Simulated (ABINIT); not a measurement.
The system is TiRh.

```
CELL_PARAMETERS angstrom
2.98800 0.00000 0.00000
0.00000 2.98800 0.00000
0.00000 0.00000 3.35000
ATOMIC_POSITIONS crystal
Rh 0.00000 0.00000 0.00000
Ti 0.50000 0.50000 0.50000
```

Base run:

| Item | Value |
| --- | --- |
| Program | ABINIT 10.8.3 (patched build) |
| Functional | SCAN |
| Potentials or basis | JTH PAW PBE v2.0 |
| Cutoff | 517 eV |
| k mesh | 9 × 9 × 8 |
| Occupations | fermi-dirac, width 0.05 eV |
| Spin | no spin polarisation |

Its results: band gap on the k mesh none (metal or under the smearing width); pressure -4.2 GPa.

After a change of settings the same cell gave: band gap on the k mesh none (metal or under the smearing width); pressure 0.6 GPa. Which change was it?
A. functional from SCAN to RPBE
B. functional from SCAN to r2SCAN
C. functional from SCAN to PBE
D. functional from SCAN to LDA

C.

Caveats: the PAW data sets were made with another functional, which shifts forces and pressure a little (some runs).

Timing: 11 timed runs behind this (inputs of 2 atoms) took 43 s to 2.9 min of wall time each (median 49 s), on one thread of Arm Neoverse V2. Of these: PBE single point, 43 s; SCAN single point, 2.9 min. Each time covers all that its run computed. The hosts were shared with other jobs.
